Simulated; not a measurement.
**CuI: the effect of target pressure**

The system is CuI.

```
CELL_PARAMETERS angstrom
4.09020 0.00000 0.00000
0.00000 4.09020 0.00000
0.00000 0.00000 6.55146
ATOMIC_POSITIONS crystal
I 0.00000 0.50000 0.74303
I 0.50000 0.00000 0.25697
Cu 0.00000 0.00000 0.00000
Cu 0.50000 0.50000 0.00000
```

Measurements of this composition are mostly on another form, of space group No. 216.

Alike in all runs:

| Property | Result |
| --- | --- |
| Program | unnamed code |
| Task | relaxation of cell and atoms |
| Functional | PBEsol |
| Potentials or basis | all-electron LAPW, scalar-relativistic |
| Basis error allowed | 0.002 eV/atom |
| k mesh | 7 × 7 × 4 |
| Occupations | fermi-dirac, width 0.05 eV |
| Spin | no spin polarisation |

Each run relaxes the cell or the atoms first.

Problem. One run gave: relaxed volume 20.42 Å³/atom; gap on the mesh 1.49 eV. Which target pressure did it use?
A. 0 GPa
B. 20 GPa
C. 10 GPa
D. 5 GPa
E. 30 GPa

Solution. C.

```csv
target pressure,relaxed volume (Å³/atom),gap on the mesh (eV)
0 GPa,25.99,1.52
5 GPa,22.00,1.47
10 GPa,20.42,1.49
20 GPa,18.54,1.19
30 GPa,17.33,0.83
```

Caveats: spin-orbit coupling is left out, which moves the levels of the heavy elements; an odd mesh through Γ misses points on the zone boundary, where band edges often lie; this functional lacks dispersion, which binds the layers, so the pressure and a relaxed spacing across them are unreliable; the volume moved by over 15 % (some runs).

Run times: 5 timed runs behind this (PBEsol cell relaxation; inputs of 4 atoms) took 65 s to 2.5 min of wall time each (median 2.1 min), on 2 threads of Arm Neoverse V1. Launch command: `dft run input.yaml --threads 2 --pin off --max-ram 8192MiB --backend cpu --events-out ev --progress --plain --runs-dir out`. The hosts were shared with other jobs. The program was a development build.
